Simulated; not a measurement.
# BaO: the effect of functional

BaO:

```
CELL_PARAMETERS angstrom
0.00000 2.75000 2.75000
2.75000 0.00000 2.75000
2.75000 2.75000 0.00000
ATOMIC_POSITIONS crystal
Ba 0.00000 0.00000 0.00000
O 0.50000 0.50000 0.50000
```

Alike in all runs:

```yaml
Program: an electronic-structure code
Task: single point
Potentials_or_basis: all-electron PAW datasets made for the crystal
k_mesh: 4 × 4 × 4
Occupations: fermi-dirac, width 0.05 eV
Spin: no spin polarisation
```

```csv
functional,cutoff,gap on the mesh (eV),pressure (GPa)
PBE,320 eV (chosen from the basis error),1.96,3.0
HSE06,360 eV (chosen from the basis error),?,?
PBE0,360 eV (chosen from the basis error),3.97,1.3
```

Q: What does the run with functional HSE06 give?

A: gap on the mesh 3.24 eV; pressure 1.4 GPa.

Caveats: all runs use coarse meshes; spin-orbit coupling is left out, which moves the levels of the heavy elements.

A k mesh can miss the band edges.

Wall time of the runs with 2 atoms in the input: PBE single point, 2.4 s; PBE0 single point, 18 s; HSE06 single point, 20 s. They ran on one thread of Intel Xeon 6975P-C (Granite Rapids). Each time covers all that its run computed. The hosts were shared with other jobs. The program was a development build.
